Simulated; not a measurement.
What does this script print? It uses an electronic-structure code through its Python package.

`deck_sns2.py`:
```python
'''Single point of SnS2 through the engine session.'''

import logging
import sys
import warnings

import dft as az
import numpy as np

logging.basicConfig(stream=sys.stdout, format='%(levelname)s %(message)s')
logger = logging.getLogger('dft_job')
logger.setLevel(logging.INFO)


def main() -> None:
    warnings.simplefilter('ignore', az.DeckWarning)

    settings = {
        'crystal': {
            'lattice': [
                [-2.963249, 2.963249, 4.911119],
                [2.963249, -2.963249, 4.911119],
                [2.963249, 2.963249, -4.911119],
            ],
            'atoms': [
                {'symbol': 'Sn', 'position': [0.75, 0.25, 0.5]},
                {'symbol': 'Sn', 'position': [0.0, 0.0, 0.0]},
                {'symbol': 'S', 'position': [0.875, 0.880262, 0.505262]},
                {'symbol': 'S', 'position': [0.119738, 0.625, 0.994738]},
                {'symbol': 'S', 'position': [0.375, 0.369738, 0.494738]},
                {'symbol': 'S', 'position': [0.630262, 0.125, 0.005262]},
            ],
        },
        'kpoints': {'mp_grid': {'kspacing': 0.4}},
        'hamiltonian': {'xc': 'pbesol'},
        'scf': {'occupations': {'method': 'fixed'}},
        'basis': {'ecutwfc': 470},
        'output': {'stress': True, 'eigenvalues': True},
    }

    res = az.Session.from_dict(settings).plan().execute()
    rep = res.report

    for key in ('converged', 'n_iterations', 'n_electrons', 'n_kpoints', 'n_pw', 'n_symmetry_ops', 'free_energy_ev', 'fermi_energy_ev'):
        logger.info(f'{key:18s} {rep[key]}')

    gap = None if 'band_edges_ev' not in rep else rep['band_edges_ev'][1] - rep['band_edges_ev'][0]
    print('gap on the k mesh:', 'withheld (metal, or smearing too wide to tell)' if gap is None else f'{gap:.3f} eV')
    print('lowest empty less highest filled band, by band count:', round(rep['gap_by_band_count_ev'], 3), 'eV')

    fermi = rep['fermi_energy_ev']
    logger.info('levels less the Fermi level (eV) at the first k-points')
    for k, levels in list(zip(rep['kpoints_frac'], rep['eigenvalues_ev']))[:3]:
        logger.info('k = ({:.3f}, {:.3f}, {:.3f})'.format(*k))
        print('   ', ' '.join(f'{e - fermi:.3f}' for e in levels))

    # the stress is positive in compression
    logger.info('pressure by term (GPa)')
    for term, tensor in rep['stress_terms_gpa'].items():
        if np.any(tensor):
            logger.info(f'  {term:28s} {np.trace(np.array(tensor)) / 3:12.3f}')
    logger.info(f'  {"total":28s} {np.trace(np.array(rep["stress_gpa"])) / 3:12.3f}')

    used = rep['setup']
    print('cutoffs (eV):', used['ecut_ev'], used['ecutrho_ev'], ' FFT grid:', used['fft_dense'])
    logger.info('cell volume {:.3f} A^3, {} symmetry operations'.format(used['cell_volume_ang3'], used['n_sym_ops']))


if __name__ == '__main__':
    main()
```

```console
$ python deck_sns2.py
INFO converged          True
INFO n_iterations       7
INFO n_electrons        52.0
INFO n_kpoints          13
INFO n_pw               3985
INFO n_symmetry_ops     8
INFO free_energy_ev     -15440.929717411376
INFO fermi_energy_ev    3.674717333317813
gap on the k mesh: 1.847 eV
lowest empty less highest filled band, by band count: 1.847 eV
INFO levels less the Fermi level (eV) at the first k-points
INFO k = (0.000, 0.000, 0.000)
    -20.996 -20.970 -20.970 -20.943 -20.911 -20.911 -20.867 -20.865 -20.846 -20.844 -13.071 -11.315 -11.315 -10.997 -7.409 -4.602 -3.791 -3.791 -3.000 -2.718 -1.418 -1.418 -1.379 -0.264 -0.264 0.000 1.847 3.028 3.252 5.174 5.174
INFO k = (0.000, 0.000, 0.250)
    -20.993 -20.973 -20.960 -20.941 -20.919 -20.919 -20.862 -20.860 -20.848 -20.845 -12.819 -11.606 -11.372 -11.109 -7.089 -5.355 -3.584 -3.176 -2.881 -2.594 -1.562 -1.342 -1.017 -0.620 -0.426 -0.311 2.545 3.016 3.978 4.766 5.542
INFO k = (0.000, 0.000, -0.500)
    -20.984 -20.984 -20.942 -20.942 -20.929 -20.929 -20.855 -20.855 -20.851 -20.851 -12.212 -12.212 -11.340 -11.340 -6.338 -6.338 -3.212 -3.212 -2.513 -2.513 -1.603 -1.603 -0.629 -0.629 -0.177 -0.177 2.478 2.478 4.497 4.497 5.166
INFO pressure by term (GPa)
INFO   kinetic                           493.360
INFO   hartree                           559.802
INFO   ewald                            -904.130
INFO   local_pseudopotential             293.723
INFO   nonlocal_pseudopotential          -43.118
INFO   augmentation                     -237.253
INFO   nlcc                             -716.572
INFO   xc                                554.102
INFO   augmentation_tail                  -0.000
INFO   scf_correction                     -0.000
INFO   pulay_correction                    0.014
INFO   total                              -0.073
cutoffs (eV): 470.0 1880.0  FFT grid: [48, 48, 48]
INFO cell volume 172.495 A^3, 8 symmetry operations
```

Notes:
- Total energies depend on the potentials; only differences at equal settings carry meaning. A total without «per atom» is that of the cell as typed.
- Semilocal gaps usually lie well under measured ones.
- The computed bands are complete only to about 4.2 eV above the Fermi level.
- The Fermi level of a run with fixed occupations marks the highest occupied state on its mesh, not mid-gap.
- The zero of the levels is a convention of the potentials, so an absolute Fermi energy is no work function.
- Pressure is positive in compression.
- This cell is a computed structure, which may not be the phase found in nature.
- Gaps and levels are Kohn-Sham values on a finite set of k-points, without spin-orbit coupling.
- It ran for 8.3 s on 1 thread of Arm Neoverse V1, with other jobs on the host, peak memory 0.44 GiB.

(Lines on the test bed's own set-up are left out of the output.)
